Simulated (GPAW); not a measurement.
Set up this calculation in GPAW 26.7.0, as an ASE script.

```
Task                : relaxation of cell and atoms
Functional          : BLYP
Potentials or basis : PAW data sets generated in the run's folder for this functional
Cutoff              : 600 eV
Basis               : pw
k mesh              : 7 × 7 × 7
Occupations         : fermi-dirac, width 0.05 eV
Spin                : no spin polarisation
Eigensolver         : davidson
Maxiter             : 150
Optimizer           : BFGS
Fmax                : 0.01 eV/Å
Max steps           : 60
Convergence         : density=1e-05 forces=0.0001
```

Crystal: TePb.

```
Pb Te
1.0
     4.00229    0.00000    0.00000
     0.00000    4.00229    0.00000
     0.00000    0.00000    4.00229
Pb Te
1 1
Direct
  0.00000 0.00000 0.00000
  0.50000 0.50000 0.50000
```

Measurements of this composition are mostly on another form, of space group No. 225.

The input as run:

run.py

```python
from ase import Atoms
from ase.filters import FrechetCellFilter
from ase.io import write
from ase.optimize import BFGS
from gpaw import GPAW, PW, setup_paths

setup_paths.insert(0, '.')

atoms = Atoms(['Pb', 'Te'],
              cell=[[4.002287, 0.0, 0.0],
                    [0.0, 4.002287, 0.0],
                    [0.0, 0.0, 4.002287]],
              scaled_positions=[[0.0, 0.0, 0.0],
                                [0.5, 0.5, 0.5]],
              pbc=True)

calc = GPAW(mode=PW(600),
            xc='BLYP',
            kpts={'size': (7, 7, 7), 'gamma': True},
            occupations={'name': 'fermi-dirac', 'width': 0.05},
            nbands=19,
            convergence={'density': 1e-05, 'forces': 0.0001},
            eigensolver='davidson',
            maxiter=150,
            txt='gpaw.txt')
atoms.calc = calc
opt = BFGS(FrechetCellFilter(atoms), trajectory='relax.traj', logfile='-')
done = opt.run(fmax=0.01, steps=60)
calc.write('gs.gpw')
write('result.traj', atoms)
print('Converged:', done)
print('Cell:', atoms.cell.cellpar().round(4))
print('Volume:', round(atoms.get_volume(), 4))
print(atoms.get_scaled_positions().round(5))
```

Potentials or basis: PAW data sets generated in the run's folder for this functional, pw.

Command:

```bash
$ gpaw-setup -f BLYP Pb Te
$ OMP_NUM_THREADS=1 python run.py
```

Results of the run:

```
Relaxed volume                         : 34.88 Å³/atom
Relaxed cell                           : a = 4.116 Å, b = 4.116 Å, c = 4.116 Å, α = 90.00°, β = 90.00°, γ = 90.00°
Space group after relaxing (to 0.05 Å) : Pm-3m (No. 221)
Energy gained by relaxing              : 29.6 meV/atom
Ionic steps                            : 4
Pressure after relaxing                : 0.0 GPa
Band gap on the k mesh                 : none (metal or under the smearing width)
```

Caveat: the real-space grid changes only in steps as the cell moves.

It took 94 s on 1 thread of Arm Neoverse N1, on a shared host, peak memory 0.22 GiB.
